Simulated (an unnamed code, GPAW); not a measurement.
# RbAsF6 with GLLB-SC from a Python script

These are simulated results from GPAW 26.7.0, not measurements. The cell began as a database structure and was relaxed with r2SCAN in plane waves (unnamed code). It may be hypothetical. All runs are without spin polarisation.

Space group R-3 (No. 148), trigonal; conventional cell a = 7.462 Å, c = 7.485 Å, 15.04 Å³ an atom. Rb is surrounded by 12 F at 2.96–3.07 Å; As is surrounded by 6 F at 1.74 Å; F is surrounded by 1 As at 1.74 Å and 2 Rb at 2.96–3.07 Å.

GLLB-SC is a model potential. Its fundamental gap is the Kohn-Sham gap plus a derivative discontinuity, which the script evaluates at the band edges among the listed k points. Its total energy isn't variational and serves nothing here.

Input script:

```python
import json
from ase import Atoms
from gpaw import GPAW, PW, FermiDirac

atoms = Atoms(['Rb', 'As', 'F', 'F', 'F', 'F', 'F', 'F'],
              cell=[[3.73110002, 2.1541516, 2.4950146], [-3.73110002, 2.1541516, 2.4950146], [0.0, -4.3083032, 2.4950146]],
              scaled_positions=[[0.5, 0.5, 0.5], [0.0, 0.0, 0.0], [0.076871458, 0.713034061, 0.803054142], [0.803054142, 0.076871458, 0.713034061], [0.286965939, 0.196945858, 0.923128542], [0.196945858, 0.923128542, 0.286965939], [0.923128542, 0.286965939, 0.196945858], [0.713034061, 0.803054142, 0.076871458]],
              pbc=True)
calc = GPAW(mode=PW(400), xc='GLLBSC', kpts={'size': (4, 4, 4), 'gamma': True},
            occupations=FermiDirac(0.02), maxiter=100, legacy_gpaw=True, txt='gpaw.txt')
atoms.calc = calc
res = {'energy': atoms.get_potential_energy(force_consistent=True)}
res['electrons'] = calc.get_number_of_electrons()
res['k'] = calc.get_ibz_k_points().tolist()
res['levels'] = [calc.get_eigenvalues(kpt=i).tolist() for i in range(len(res['k']))]
points = [[0.0, 0.0, 0.0], [0.5, 0.0, 0.0], [0.5, -0.5, 0.5], [0.390252, -0.609748, 0.390252], [0.5, -0.5, 0.0]]
bands = calc.fixed_density(kpts=points, symmetry='off', nbands=round(res['electrons']) // 2 + 6, convergence={'bands': -2}, txt='bands.txt')
res['points'] = [bands.get_eigenvalues(kpt=i).tolist() for i in range(len(points))]
homo, lumo = bands.get_homo_lumo()
potential = calc.hamiltonian.xc.response.calculate_discontinuity_potential(homo, lumo)
res['discontinuity'] = bands.hamiltonian.xc.response.calculate_discontinuity(potential)
json.dump(res, open('results.json', 'w'))
print('free energy (eV):', round(res['energy'], 5))
```

Command: `python run.py`.

The log gpaw.txt, trimmed of paths, versions and times, then the last line on the terminal. An iter line gives the energy in eV and the logarithms of the changes of orbitals (plane waves alone) and density (c: converged):

```
___ ___ ___ _ _ _
 |   |   |_  | | | |

 | | | | | . | | | |

 |__ |  _|___|_____|  26.7.0
 |___|_|

Input parameters:
  kpts: {gamma: True,
         size: (4, 4, 4)}
  maxiter: 100
  mode: {ecut: 400.0,
         name: pw}
  occupations: {fixmagmom: False,
                name: fermi-dirac,
                width: 0.02}
  xc: GLLBSC

System changes: positions, numbers, cell, pbc, initial_charges, initial_magmoms

Initialize ...

species:
  Rb:
    name:    Rubidium
    Z:       37.0
    valence: 9
    core:    28
    charge:  0.0  # [|e|]
    compensation charges:
      type: gauss
      rc: 0.38  # [Å]
      lmax: 2
    cutoffs:
      filter: 2.43  # [Å]
      core: 1.99  # [Å]
    projectors
    | kind |    occ | energy [eV] | rcut [Å] |

    |------|--------|-------------|----------|

    |   4s |  2.000 |     -31.799 |    1.376 |

    |   5s |  1.000 |      -3.005 |    1.376 |

    |   4p |  6.000 |     -15.869 |    1.270 |

    |    p |        |      11.343 |    1.270 |

    |    d |        |       0.000 |    1.217 |

    Using partial waves for Rb as LCAO basis

  As:
    name:    Arsenic
    Z:       33.0
    valence: 5
    core:    28
    charge:  0.0  # [|e|]
    compensation charges:
      type: gauss
      rc: 0.33  # [Å]
      lmax: 2
    cutoffs:
      filter: 1.87  # [Å]
      core: 2.96  # [Å]
    projectors
    | kind |    occ | energy [eV] | rcut [Å] |

    |------|--------|-------------|----------|

    |   4s |  2.000 |     -16.478 |    1.058 |

    |   4p |  3.000 |      -7.456 |    1.058 |

    |    s |        |      10.734 |    1.058 |

    |    p |        |      19.755 |    1.058 |

    |    d |        |       0.000 |    1.058 |

    Using partial waves for As as LCAO basis

  F:
    name:    Fluorine
    Z:       9.0
    valence: 7
    core:    2
    charge:  0.0  # [|e|]
    compensation charges:
      type: gauss
      rc: 0.20  # [Å]
      lmax: 2
    cutoffs:
      filter: 1.14  # [Å]
      core: 0.74  # [Å]
    projectors
    | kind |    occ | energy [eV] | rcut [Å] |

    |------|--------|-------------|----------|

    |   2s |  2.000 |     -36.122 |    0.635 |

    |   2p |  5.000 |     -16.598 |    0.635 |

    |    s |        |      -8.911 |    0.635 |

    |    p |        |      10.613 |    0.635 |

    |    d |        |       0.000 |    0.635 |

    Using partial waves for F as LCAO basis

Reference energy: -158744.470187  # eV

Spin-paired calculation

Convergence criteria:
 Maximum [total energy] change in last 3 cyles: 0.0005 eV / valence electron
 Maximum integral of absolute [dens]ity change: 0.0001 electrons / valence electron
 Maximum integral of absolute [eigenst]ate change: 4e-08 eV^2 / valence electron
 Maximum number of scf [iter]ations: 100
 (Square brackets indicate name in SCF output, whereas a 'c' in
 the SCF output indicates the quantity has converged.)

Symmetries present (total): 2

  ( 1  0  0)  (-1  0  0)
  ( 0  1  0)  ( 0 -1  0)
  ( 0  0  1)  ( 0  0 -1)

64 k-points: 4 x 4 x 4 Monkhorst-Pack grid + [1/8,1/8,1/8]
36 k-points in the irreducible part of the Brillouin zone
       k-points in crystal coordinates                weights
   0:     0.00000000    0.00000000    0.00000000          1/64
   1:     0.00000000    0.00000000    0.25000000          2/64
   2:     0.00000000    0.00000000    0.50000000          1/64
   3:     0.00000000    0.25000000   -0.25000000          2/64
   4:     0.00000000    0.25000000    0.00000000          2/64
   5:     0.00000000    0.25000000    0.25000000          2/64
   6:     0.00000000    0.25000000    0.50000000          2/64
   7:     0.00000000    0.50000000    0.00000000          1/64
   8:     0.00000000    0.50000000    0.25000000          2/64
   9:     0.00000000    0.50000000    0.50000000          1/64
          ...
  35:     0.50000000    0.50000000    0.50000000          1/64

Wave functions: Plane wave expansion
  Cutoff energy: 400.000 eV
  Number of coefficients (min, max): 2173, 2200
  Pulay-stress correction: 0.000000 eV/Ang^3 (de/decut=0.000000)
  Using FFTW library
  ScaLapack parameters: grid=1x1, blocksize=None
  Wavefunction extrapolation:
    Improved wavefunction reuse through dual PAW basis

Occupation numbers: Fermi-Dirac:
  width: 0.0200  # eV

Eigensolver
   Davidson(niter=2)

Densities:
  Coarse grid: 24*24*24 grid
  Fine grid: 48*48*48 grid
  Total Charge: 0.000000

Density mixing:
  Method: separate
  Backend: msr1
  Linear mixing parameter: 0.05
  old densities: 10
  Width of damping distribution: 1.1
  Damping of long wavelength oscillations: 20

Hamiltonian:
  XC and Coulomb potentials evaluated on a 48*48*48 grid
  Using the GLLBSC Exchange-Correlation functional
  External potential:
    NoExternalPotential

XC parameters: GLLBSC functional being used consists of
  -----------------------------------------------------------------------
  | Weight | Module     | Description                                   |

  -----------------------------------------------------------------------
  |  1.000 | SCREENING  | GGA_X_PBE_SOL with 2 nearest neighbor stencil |

  |  1.000 | RESPONSE   | eps=0.0500 eV                                 |

  |  1.000 | XC         | GGA_C_PBE_SOL with 2 nearest neighbor stencil |

  -----------------------------------------------------------------------

Total number of cores used: 1

Number of atoms: 8
Number of atomic orbitals: 33
Number of bands in calculation: 33
Number of valence electrons: 56
Bands to converge: occupied

... initialized

Initializing position-dependent things.

Density initialized from atomic densities
Creating initial wave functions:
  33 bands from LCAO basis set
Positions:
   0 Rb     0.000000    0.000000    3.742522    ( 0.0000,  0.0000,  0.0000)
   1 As     0.000000    0.000000    0.000000    ( 0.0000,  0.0000,  0.0000)
   2 F     -2.373586   -1.758224    3.974458    ( 0.0000,  0.0000,  0.0000)
   3 F      2.709460   -1.176474    3.974458    ( 0.0000,  0.0000,  0.0000)
   4 F      0.335874   -2.934698    3.510586    ( 0.0000,  0.0000,  0.0000)
   5 F     -2.709460    1.176474    3.510586    ( 0.0000,  0.0000,  0.0000)
   6 F      2.373586    1.758224    3.510586    ( 0.0000,  0.0000,  0.0000)
   7 F     -0.335874    2.934698    3.974458    ( 0.0000,  0.0000,  0.0000)

Unit cell:
           periodic     x           y           z      points  spacing
  1. axis:    yes    3.731100    2.154152    2.495015    24     0.2038
  2. axis:    yes   -3.731100    2.154152    2.495015    24     0.2038
  3. axis:    yes    0.000000   -4.308303    2.495015    24     0.2038

  Lengths:   4.978612   4.978612   4.978612
  Angles:   97.081326  97.081326  97.081326

Effective grid spacing dv^(1/3) = 0.2057

iter:   1   -40.514261
iter:   2   -39.239046   -1.30  -1.07
iter:   3   -30.125991   -0.64  -1.09
iter:   4   -29.478782   -2.40  -1.41
iter:   5   -30.347683   -1.26  -1.53
iter:   6   -29.340442   -2.50  -1.78
iter:   7   -28.871953   -2.46  -2.20
iter:   8   -28.931240   -4.67  -2.35
iter:   9   -29.116407   -3.35  -2.55
iter:  10   -29.045481   -4.83  -2.93
iter:  11   -29.018472   -4.81  -3.47
iter:  12   -29.024464c  -6.94  -3.76
iter:  13   -29.028493c  -6.65  -4.07c
iter:  14   -29.028983c  -7.55c -4.85c

Converged after 14 iterations.

Energy contributions relative to reference atoms: (reference = -158744.470187)

Kinetic:         -3.470100
Potential:      +16.030435
External:        +0.000000
XC:             -42.755238
Entropy (-ST):   -0.000000
Local:           +1.165920
SIC:             +0.000000
--------------------------
Free energy:    -29.028983
Extrapolated:   -29.028983

GLLBSC response reference energy: -5.63580 eV (from HOMO)

Showing only first 2 kpts
 Kpt  Band  Eigenvalues  Occupancy
  0    26     -5.88343    2.00000
  0    27     -5.63632    2.00000
  0    28      1.62523    0.00000
  0    29      6.72259    0.00000

  1    26     -5.78520    2.00000
  1    27     -5.65205    2.00000
  1    28      1.89578    0.00000
  1    29      6.64625    0.00000

Fermi level: -2.65952

Gap: 7.262 eV
Transition (v -> c):
  (s=0, k=0, n=27, [0.00, 0.00, 0.00]) -> (s=0, k=0, n=28, [0.00, 0.00, 0.00])
No difference between direct/indirect transitions

free energy (eV): -29.02898
```

The gap in the log is over the mesh alone; results.json adds the listed points. GLLB-SC gives a gap of 9.58 eV (7.262 eV Kohn-Sham over the listed points plus 2.323 eV discontinuity). On the same cell, plane-wave PBE (unnamed code, 6×6×6 k points and the special points) gives a gap of 5.78 eV and r2SCAN a gap of 6.64 eV; on shared hosts these took about 10 and 25 core-seconds on the 8-atom cell. Semilocal gaps usually lie below measured ones.

The runs are scalar-relativistic, without spin-orbit coupling.
